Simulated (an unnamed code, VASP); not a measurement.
# InB26P26S (S_P-In_B): VASP beside the unnamed code

Wanted: the spread between two codes on one cell, functional and k mesh. The cell is taken from a series of runs on this material, whose earlier steps may have relaxed, scaled, displaced or heated it; both programs get it as it stands.

Program: the unnamed code. Level of theory: plane waves, with VASP 6.6.1 beside it; r2SCAN. Results are calculated unless marked as measured.

### Step 1. Starting point

The cell holds 54 atoms: 26 B, 26 P, 1 S and 1 In. Cell: a = 9.623 Å, b = 9.623 Å, c = 9.623 Å, α = 60.0°, β = 60.0°, γ = 60.0°. It derives from BP (BP (F-43m)). Nearest the centre at fractional (0.292, 0.625, 0.625): In54 at 1.00 Å, S53 at 1.33 Å, B9 at 2.55 Å, B15 at 2.55 Å, B17 at 2.55 Å, P31 at 2.78 Å, P33 at 2.78 Å, P39 at 2.79 Å.

Coordinates:

```xyz
54
Lattice="0.0000 6.8046 6.8046 6.8046 0.0000 6.8046 6.8046 6.8046 0.0000" Properties=species:S:1:pos:R:3 pbc="T T T"
B     6.8035    6.8059    0.0049
B     2.2625    2.2666    0.0059
B     4.5717   11.3008    6.8097
B     9.0673    6.8071    2.2694
B     4.5307    2.2684    2.2704
B     6.8013    4.5418    2.2711
B     4.5719    6.8054   11.3038
B     6.8005    2.2684    4.5455
B     9.0972   11.2867   11.2903
B    13.6006    9.0726    9.0766
B     2.2603    4.4973    2.3127
B     4.5656    6.8057    2.3081
B     2.2605    2.3103    4.5001
B     4.5299    4.5403    4.5446
B     6.7441    6.8345    4.4869
B     4.5660    2.3050    6.8097
B     6.7456    4.4849    6.8353
B    13.6055   11.3428   11.3446
B     2.2624    6.8066    4.5455
B    11.3335    9.0737   11.3417
B     9.0665   11.3470    6.8100
B     4.5278    6.8065    6.8102
B     6.7573    9.1150    6.8097
B    11.3333   11.3390    9.0770
B     6.7580    6.8056    9.1172
B     9.0659    9.1092    9.1122
P     3.3830    3.4048    3.4075
P     5.6603    5.6773    3.4023
P     7.9368    7.9390    3.4035
P     5.6599    3.3985    5.6819
P    10.3908    8.1286    5.4681
P     7.9371    3.4006    7.9415
P    10.3898    5.4651    8.1300
P    12.4698    7.9358    7.9399
P     3.3947    5.6714    5.6747
P     5.6622    7.9391    5.6800
P     7.9336   10.2105    5.6742
P     5.6620    5.6768    7.9416
P     7.7257    8.1272    8.1292
P    10.1960   10.2093    7.9404
P     7.9332    5.6715   10.2143
P    10.1965    7.9366   10.2128
P    12.4682   10.2087   10.2130
P     3.3943    7.9390    7.9430
P     5.6638   10.2073    7.9333
P     7.9317   12.4755    7.9435
P     5.6649    7.9286   10.2108
P     7.9364   10.2045   10.2073
P    10.2005   12.4805   10.2084
P     7.9318    7.9395   12.4790
P    10.2005   10.2057   12.4842
P    12.4705   12.4767   12.4793
S     7.7256    5.4688    5.4758
In    9.0768    6.8149    6.8161
```

### Step 2. The unnamed code: single point, r2SCAN

The unnamed code runs on its PAW soft_1 files.

With cell and atoms fixed, the geometry can't cause a difference; cores, projectors, grids and the points listed under the comparison can.

The input, input.yaml:

```yaml
crystal:
  checkpoint: "../qm1_M2.relax.run"
  host: checkpoint
basis:
  ecutwfc: 500
  xc_grid: 2
hamiltonian:
  xc: r2scan
  pseudopotentials: { kind: paw, paw: { folder: soft_1 } }
kpoints:
  mp_grid: { grid: [2, 2, 2], shift: [0.5, 0.5, 0.5] }
scf:
  occupations: { method: fixed }
  max_iter: 60
output:
  forces: true
  eigenvalues: true
  charged_corrections: { defect_position: [0.291667, 0.625, 0.625] }
checkpoint:
  read: "../qm1_M2.relax.run"
  write: "../qm1_M2.point_neutral.run"
  compress: false
  write_wavefunctions: false
  write_every: 100000
magnetization:
  spin_polarized: true
  initial_magnetization: 1
  spin_locking: { lock_magnetization: hard }
```

Started as:

```bash
$ dft run input.yaml --threads 4 --pin off --max-ram 7536MiB --backend cpu --events-out ev --progress --plain --runs-dir out
```

Numbers of over 12 decimals in the logs are rounded to 6 here.

Output:

```text
Warning: This run holds its total moment fixed (magnetization.spin_locking.lock_magnetization: hard) and mixes its density by anderson or broyden (scf.mixing.algorithm, typed or taken by auto). Slabs with a fixed moment have converged under broyden above another state at the same moment, at the default mixing steps and at smaller ones, and under scf.lower_state_search: standard, light or off a state that such a mixer [...]
checkpoint.read: the saved state was converged at a total charge of -1 e, and this run's is 0 e: a saved density that it takes is scaled to its electron count
crystal.checkpoint: the structure is that of <dir>, a `relax` run, at its step 7: its result, under r2scan at a charge of -1 e; 54 atoms read, 0 with a starting moment; this deck's charge is 0 e; crystal.structure_sha256 for this input is
Engine: dft, aarch64-unknown-linux-gnu
Pseudopotentials: kind: paw
Pseudopotential: B, paw, valence charge 3, recommended cutoff 500 eV (meta_gga), soft_1/B.paw
Pseudopotential: P, paw, valence charge 5, recommended cutoff 500 eV (meta_gga), soft_1/P.paw
Pseudopotential: S, paw, valence charge 6, recommended cutoff 500 eV (meta_gga), soft_1/S.paw
Pseudopotential: In, paw, valence charge 13, recommended cutoff 500 eV (meta_gga), soft_1/In.paw
Functional definition: r2SCAN
  parameter k0 = 0.174
  parameter k1 = 0.065
  parameter a1 = 4.9479
  exchange = r2scan_x(k0 = k0, k1 = k1, a1 = a1)
  correlation = r2scan_c
Crystal: 54 atoms, lattice volume = 630.129 Å³
Basis set: ecut = 500 eV, 16049 PW (Γ), exchange–correlation on 144×144×144 points (8 copies of the dense FFT grid, shifted against one another)
Bands: 168, of which v1, the nominal top of the filled ones, is band 114 counted from 1 (113 counted from 0)
Symmetry: 1 space group operations
Space group: P1 (ITA 1), of the structure as read, at distance tolerance 8.6e-5 Å
Magnetic group: BNS 1.1 (UNI 1), of the structure as read, at distance tolerance 8.6e-5 Å
k-points: 4 of 8 (time reversal used)
Non-local potential: B, projectors of the file, l = 0: 2, l = 1: 2, l = 2: 1
Non-local potential: P, projectors of the file, l = 0: 2, l = 1: 2, l = 2: 1
Non-local potential: S, projectors of the file, l = 0: 2, l = 1: 2, l = 2: 1
Non-local potential: In, projectors of the file, l = 0: 2, l = 1: 2, l = 2: 2, l = 3: 1
PAW form: soft (Blöchl's): semilocal exchange-correlation on the pseudo side does not see the compensation charge
PAW frozen core: B, regenerated for the run's functional (the file was generated under x = pbe(κ = 0.804, μ = 0.219515), c = pbe(β = 0.066725))
PAW frozen core: P, regenerated for the run's functional (the file was generated under x = pbe(κ = 0.804, μ = 0.219515), c = pbe(β = 0.066725))
PAW frozen core: S, regenerated for the run's functional (the file was generated under x = pbe(κ = 0.804, μ = 0.219515), c = pbe(β = 0.066725))
PAW frozen core: In, regenerated for the run's functional (the file was generated under x = pbe(κ = 0.804, μ = 0.219515), c = pbe(β = 0.066725))
PAW one-centre angular grid: B, 302 points (default); XC on 223 of its mesh's 2233 points in the sphere
PAW one-centre angular grid: P, 302 points (default); XC on 160 Gauss nodes
PAW one-centre angular grid: S, 302 points (default); XC on 160 Gauss nodes
PAW one-centre angular grid: In, 590 points (default); XC on 160 Gauss nodes
Initial density: read from a saved state, or passed on in memory by an earlier SCF of this step, an earlier step, the calling program or the single point that the run made first
Starting moments: Σ|m| = 1 μB on 54 of 54 sites; this step starts from the density that it was given
Initial wavefunctions: those read from a saved state, or passed on in memory by an earlier step or the calling program
Functional: x = r2scan, c = r2scan; τ floored in thin density (d = 2e-4 eV/Å³)
iter 1 solved again at ethr=5.34e-5 eV; its pass at ethr=3.10e-3 eV (dr2=1.21e-1 eV) is discarded
SCF iter   1: F=—  HF=-30346.209016 eV  |F-HF|=—  |Δ(HF+E_count)|=         —  Δρ=2.01e-3 (↑2.01e-3 ↓1.61e-3)  dr2=1.20e-1  dr2_τ=5.01e-4  dr2_m=6.25e-3  M=1.000 μB ∫|m|=1.092 μB  β_m=0.60  ethr=5.34e-5  ⟨swp⟩=2.0  Hψ=3776  notcnv=0  defer=410
preconditioner: auto → Resta (q_TF=auto, 2.301 Å⁻¹)  ε∞=4.6  [insulator: Δε(μ)=0.191 eV  Ē_g=11.801 eV  n_scr=136 (ndim 8)  ℏωp=22.3 eV  f_vac=0.000  ε∞_Penn≈4.6]
[...]
atom  10  S      0.16420099     0.08283281    -0.00077072
  atom  11  B      0.04253537     0.03161288     0.04175024
  atom  12  P     -0.14112610    -0.10728905     0.10354663
  atom  13  B      0.02473114    -0.01881022     0.05089973
  atom  14  P      0.12576445    -0.10072083     0.05594772
  atom  15  B      0.05890139     0.02353612     0.02737079
  atom  16  P     -0.14462579     0.12649873    -0.08209914
  atom  17  B     -0.16958923     0.07753111     0.08291187
  atom  18  P      0.00623276    -0.04407442    -0.05131534
  atom  19  B     -0.08769627     0.01774288    -0.00200557
  atom  20  P     -0.03656216     0.04491249     0.05104474
  atom  21  B      0.00937476     0.05395395     0.03033499
  atom  22  P     -0.13790939     0.05846285     0.12194509
  atom  23  B     -0.03092184     0.05739302    -0.02052895
  atom  24  P      0.00648270    -0.01003264     0.06962725
  atom  25  B      0.01079895     0.02129810     0.05070964
  atom  26  P     -0.12372262     0.11187718     0.06600283
  atom  27  B      0.00139850     0.05659212     0.04820317
  atom  28  P      0.15354193    -0.11169792    -0.08554590
  atom  29  B      0.04511332    -0.12664302     0.06620765
  atom  30  P     -0.03420885    -0.00945209    -0.06337259
  atom  31  B     -0.03608609    -0.02611037     0.07416657
  atom  32  P      0.02791730     0.06207094    -0.04412726
  atom  33  B      0.02321132     0.03302124    -0.07782398
[...]
atom  47  B      0.05442869     0.04462378    -0.05145064
  atom  48  P      0.02660453     0.15718331    -0.10844618
  atom  49  B      0.02005397    -0.05310108    -0.01591086
  atom  50  P      0.04865447    -0.06637733     0.05156476
  atom  51  B      0.05446370    -0.02766384     0.04370157
  atom  52  P      0.03639677    -0.12858731     0.14442720
  atom  53  B      0.03332898    -0.02393527    -0.01437773
  atom  54  P      0.03205526     0.01541601     0.04007265
  max |Σ_I F_I| component: 4.18e-3 eV/Å
--- Band table (eV; the first three rows and the last of 8) ---
  k-point 0 ↑: bands = [... 110 lower, 8.7951, 9.7392, 9.7421, 11.0877, 11.4011, 11.4195, 11.5348, 11.6862, ... 50 higher]
  k-point 1 ↑: bands = [... 110 lower, 8.6714, 8.9162, 9.4172, 11.1960, 11.8604, 12.1589, 12.2185, 12.3197, ... 50 higher]
  k-point 2 ↑: bands = [... 110 lower, 8.6701, 8.9156, 9.4166, 11.1947, 11.8605, 12.1563, 12.2185, 12.3217, ... 50 higher]
  k-point 3 ↓: bands = [... 110 lower, 8.6847, 8.9420, 9.4322, 11.2754, 11.9177, 12.1896, 12.2795, 12.3467, ... 50 higher]
```

Run time: 1.8 min. Hardware: 4 threads of Arm Neoverse V1, shared host; peak memory 3.2 GiB.

### Step 3. VASP: single point, r2SCAN

The same cell, functional and mesh now go to VASP, with its own data sets.

Lines of VASP's logs that name or quote its potential files are left out.

The input, INCAR:

```
SYSTEM = InB26P26S
PREC = Accurate
ENCUT = 460
EDIFF = 1E-06
NELM = 200
ISMEAR = 0
SIGMA = 0.01
LREAL = Auto
ALGO = Normal
METAGGA = R2SCAN
LASPH = .TRUE.
NBANDS = 152
ISPIN = 2
MAGMOM = 0 0.01 0 0.01 0 0 0 0 0.02 0.01 0 0 0 0 0.02 0 0.02 0 0 0.01 0 0.01 0 0.01 0 0 0 0 0 0 0 0 0 0 0 0 0 0 0 0 0 0 0 0 0 0 0 0 0 0 0 0 0.02 0.01
LORBIT = 11
LWAVE = .FALSE.
LCHARG = .FALSE.
ISIF = 2
ISYM = 0
NUPDOWN = 1
GGA_COMPAT = .FALSE.
LMIXTAU = .TRUE.
KPAR = 4
```

The input, POSCAR:

```
InB26P26S
1.0
    0.0000000000      6.8045562257      6.8045562257
    6.8045562257      0.0000000000      6.8045562257
    6.8045562257      6.8045562257      0.0000000000
B P S In
26 26 1 1
Direct
    0.0005336575      0.0001849595      0.9996624144
    0.0007327927      0.0001326340      0.3323629649
    0.9948356770      0.0059259722      0.6659290273
    0.0006756012      0.3328372588      0.9996941796
    0.0005932557      0.3330583134      0.3327691024
    0.0008501428      0.3329069818      0.6666075067
    0.9947229837      0.6664943893      0.0053961334
    0.0009803405      0.6670266481      0.3323782082
    0.9904989440      0.6687289205      0.6681975261
    0.3342364045      0.9996655955      0.9990795938
    0.3343159521      0.0055611601      0.3266145404
    0.3342026516      0.0049926951      0.6659695379
    0.3343306093      0.3270114853      0.0051905785
    0.3347047061      0.3331699612      0.3325442645
    0.3363382694      0.3230556888      0.6680651707
    0.3342365143      0.6665176912      0.0045017087
    0.3361503746      0.6683741223      0.3229555080
    0.6673433409      0.9998636021      0.9996002596
    0.6679144620      0.0000953880      0.3323857098
    0.6673425536      0.9994410428      0.6661304561
    0.6679714496      0.3328286407      0.9995927559
    0.6678575304      0.3329780635      0.3324277555
    0.6736207444      0.3271368259      0.6659189730
    0.6673969794      0.6665552900      0.9989840094
    0.6734294729      0.6664433251      0.3267176084
    0.6727442893      0.6663895837      0.6659433440
    0.2519877047      0.2487833918      0.2483854185
    0.2512498786      0.2487501305      0.5830875613
    0.2502563561      0.2499270565      0.9164614552
    0.2513412807      0.5836722268      0.2481040416
    0.2355654649      0.5680224166      0.9590202323
    0.2502047544      0.9168881328      0.2495458628
    0.2355316385      0.9592553920      0.5676280950
    0.2502686027      0.9165793957      0.9159828486
    0.5842695320      0.2496813165      0.2492082565
    0.5846682967      0.2500638233      0.5820605913
    0.5842522064      0.2496329995      0.9162882013
    0.5846281768      0.5824657269      0.2496298078
    0.6268392116      0.5678339318      0.5675373212
    0.5844352424      0.5824864193      0.9159210501
    0.5843598913      0.9167376772      0.2491265472
    0.5843860835      0.9164940549      0.5819810143
    0.5844210697      0.9164822804      0.9158471579
    0.9175936090      0.2497087863      0.2491256913
    0.9167956122      0.2490872189      0.5832677604
    0.9175750684      0.2498077827      0.9158312491
    0.9166306017      0.5839488348      0.2485638299
    0.9166933843      0.5833691958      0.5829645595
    0.9176432345      0.5825811243      0.9164904928
    0.9175250006      0.9164003028      0.2492632559
    0.9177277270      0.9169572741      0.5821057281
    0.9174404950      0.9165213105      0.9161431759
    0.2365279706      0.5681924456      0.5671644082
    0.3346425602      0.6670589469      0.6668726644
```

The input, KPOINTS:

```
Points of the shifted mesh
8
Reciprocal
 0.2500000000  0.2500000000  0.2500000000 1
 0.2500000000  0.2500000000  0.7500000000 1
 0.2500000000  0.7500000000  0.2500000000 1
 0.2500000000  0.7500000000  0.7500000000 1
 0.7500000000  0.2500000000  0.2500000000 1
 0.7500000000  0.2500000000  0.7500000000 1
 0.7500000000  0.7500000000  0.2500000000 1
 0.7500000000  0.7500000000  0.7500000000 1
```

Potentials, in the order of the species: B, P, S and In_d (PBE family, release 64).

Started as:

```bash
$ mpirun -np 8 vasp_std
```

Output:

```text
[banner, memory and clock lines left out]
running    8 mpi-ranks, on    1 nodes
[...]
|                                                                             |
|           W    W    AA    RRRRR   N    N  II  N    N   GGGG   !!!           |
|           W    W   A  A   R    R  NN   N  II  NN   N  G    G  !!!           |
|           W    W  A    A  R    R  N N  N  II  N N  N  G       !!!           |
|           W WW W  AAAAAA  RRRRR   N  N N  II  N  N N  G  GGG   !            |
|           WW  WW  A    A  R   R   N   NN  II  N   NN  G    G                |
|           W    W  A    A  R    R  N    N  II  N    N   GGGG   !!!           |
|                                                                             |
|     For optimal performance we recommend to set                             |
|       NCORE = 2 up to number-of-cores-per-socket                            |
|     NCORE specifies how many cores store one orbital (NPAR=cpu/NCORE).      |
|     This setting can greatly improve the performance of VASP for DFT.       |
[...]
|                                                                             |
|     You enforced a specific xc type in the INCAR file but a different       |
|     [... a line on the potential file left out ...]
|     I HOPE YOU KNOW WHAT YOU ARE DOING!                                     |
|                                                                             |

 LDA part: xc-table for (None), standard interpolation
 POSCAR, INCAR and KPOINTS ok, starting setup
[...]
entering main loop
       N       E                     dE             d eps       ncg     rms          rms(c)
DAV:   1     0.842775078428E+03    0.84278E+03   -0.94562E+04  4864   0.129E+03
DAV:   2    -0.387284611696E+03   -0.12301E+04   -0.11391E+04  5592   0.267E+02
DAV:   3    -0.521841217987E+03   -0.13456E+03   -0.13068E+03  6016   0.937E+01
DAV:   4    -0.528061662220E+03   -0.62204E+01   -0.61659E+01  6344   0.213E+01
[...]
DAV:  17    -0.475270427600E+03    0.29640E-05   -0.25829E-05  6240   0.141E-02    0.158E-02
DAV:  18    -0.475270435057E+03   -0.74564E-05   -0.17822E-05  5936   0.156E-02    0.946E-03
DAV:  19    -0.475270435445E+03   -0.38788E-06   -0.13060E-06  3640   0.370E-03
   1 F= -.47527044E+03 E0= -.47527044E+03  d E =-.182776E-23  mag=     1.0000
```

Parts of OUTCAR (step 3):

```text
  FREE ENERGIE OF THE ION-ELECTRON SYSTEM (eV)
  ---------------------------------------------------
  free  energy   TOTEN  =      -475.2704354447 eV

  energy  without entropy=     -475.2704354447  energy(sigma->0) =     -475.27043544

 magnetization (x)
# of ion       s       p       d       tot
------------------------------------------
    1        0.003   0.001   0.000   0.004
    2        0.006   0.002   0.000   0.008
    3        0.002   0.001   0.000   0.003
    4        0.006   0.002   0.000   0.008
    5        0.004   0.000   0.000   0.004
    6        0.003   0.001   0.000   0.004
    7        0.002   0.001   0.000   0.003
    8        0.003   0.001   0.000   0.004
    9        0.009   0.019   0.000   0.028
   10        0.006   0.003   0.000   0.008
   11        0.002   0.001   0.000   0.003
   12        0.002  -0.000   0.000   0.002
   13        0.002   0.001   0.000   0.003
[...]
--------------------------------------------------
tot          0.169   0.111   0.002   0.282

[... 1 further part left out ...]
```

The run ends at a pressure of 5.61 GPa, with forces up to 0.25 eV/Å.

### Step 4. Side by side

Known differences besides the potentials themselves: VASP starts from the moments at which the unnamed code ended; VASP keeps PBE cores, the unnamed code makes them for the functional; fixed occupations in the unnamed code, narrow Gaussian smearing in VASP; the cutoff is 500 eV in the unnamed code and 460 eV in VASP (PREC = Accurate, projectors in real space). Total energies have different zeros and are not compared.

Both answers:

```tsv
quantity	unnamed code	VASP	difference
total moment, fixed by the input (μB)	1.00	1.00	0.00
```

Forces on 7 of the 54 atoms, those with the largest forces and the largest differences (eV/Å; atoms numbered as in POSCAR):

```tsv
atom	unnamed code x, y, z	VASP x, y, z
B9	-0.170, 0.078, 0.083	-0.150, 0.064, 0.070
P31	-0.141, -0.107, 0.104	-0.163, -0.135, 0.122
P33	-0.145, 0.126, -0.082	-0.168, 0.146, -0.109
P36	-0.138, 0.058, 0.122	-0.135, 0.058, 0.116
P39	0.154, -0.112, -0.086	0.171, -0.129, -0.105
P49	0.027, 0.157, -0.108	0.023, 0.150, -0.107
P51	0.036, -0.129, 0.144	0.035, -0.128, 0.139
```

The forces differ by 7.8 meV/Å r.m.s., which is 11.9 % of the r.m.s. force of 0.066 eV/Å (both taken over all components).

### Step 5. Outcome

| Item | Value |
| --- | --- |
| r.m.s. force difference (single point, r2SCAN) | 7.8 meV/Å |

**Reading.** The r.m.s. force difference is 7.8 meV/Å (single point, r2SCAN), within the 12 meV/Å picked in this series as the mark of a large difference. The single point, r2SCAN pair compares unlike magnetic states, so its differences don't measure the programs. Such differences can come from data sets, numerical settings and the points named under the comparisons, not from the functional's error against experiment.

[Lines on the potential files, build, host, timing and source positions are cut from VASP's logs without a mark.]

[Logs are printed without paths, hosts, clocks, repeated set-up lines and the standing remarks that a program may print on its own settings, such as how far it seeks lower states.]

[Hosts, paths, dates, database ids (printed as entryN), source tags and the programs' standing remarks are cut or masked in the printed files.]

[VASP runs that did not converge can be left out without a line of their own.]
